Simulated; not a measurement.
EuNi2Ge2:

```
Eu Ge Ni
1.0
    -2.05315    2.05315    5.02463
     2.05315   -2.05315    5.02463
     2.05315    2.05315   -5.02463
Eu Ge Ni
1 2 2
Direct
  0.00000 0.00000 0.00000
  0.36473 0.36473 0.00000
  0.63527 0.63527 0.00000
  0.75000 0.25000 0.50000
  0.25000 0.75000 0.50000
```

The cell is a database's computed one.

Base run:

| Quantity | Value |
| --- | --- |
| Program | unnamed code |
| Functional | PBEsol |
| Potentials or basis | all-electron LAPW, scalar-relativistic |
| Cutoff | 325 eV |
| Density cutoff | 1300 eV |
| Basis error allowed | 0.002 eV/atom |
| k mesh | 9 × 9 × 9 |
| Occupations | fermi-dirac, width 0.05 eV |
| Spin | collinear spin, ferromagnetic start |
| Starting moments | [7.0, 0.0, 0.0, 1.0, 1.0] μB |

Its results: pressure -3.1 GPa; net moment 6.87 μB per cell; site moments Eu +6.60; Ge -0.01; Ni +0.02 μB; largest force 0.090 eV/Å.

Question: The run is repeated on the same cell with these changes: functional from PBEsol to LDA. What comes out?

Answer: Pressure -6.8 GPa; net moment 6.86 μB per cell; site moments Eu +6.60; Ge -0.00; Ni +0.02 μB; largest force 0.118 eV/Å.

LDA binds more tightly than PBEsol, so the same cell stands under less pressure.

Caveats: an open f shell can end in a state above the lowest.

Not every run made on this cell is shown here.

Wall time of the runs with 5 atoms in the input: PBEsol band structure, 69 s; LDA band structure, 72 s. They ran on 4 threads of Intel Xeon 6975P-C (Granite Rapids). Launch command: `dft run input.yaml --threads 4 --pin off --max-ram 14336MiB --backend cpu --events-out ev --progress --plain --runs-dir out`. This isn't a like-for-like benchmark. The hosts were shared, and the program was a development build.
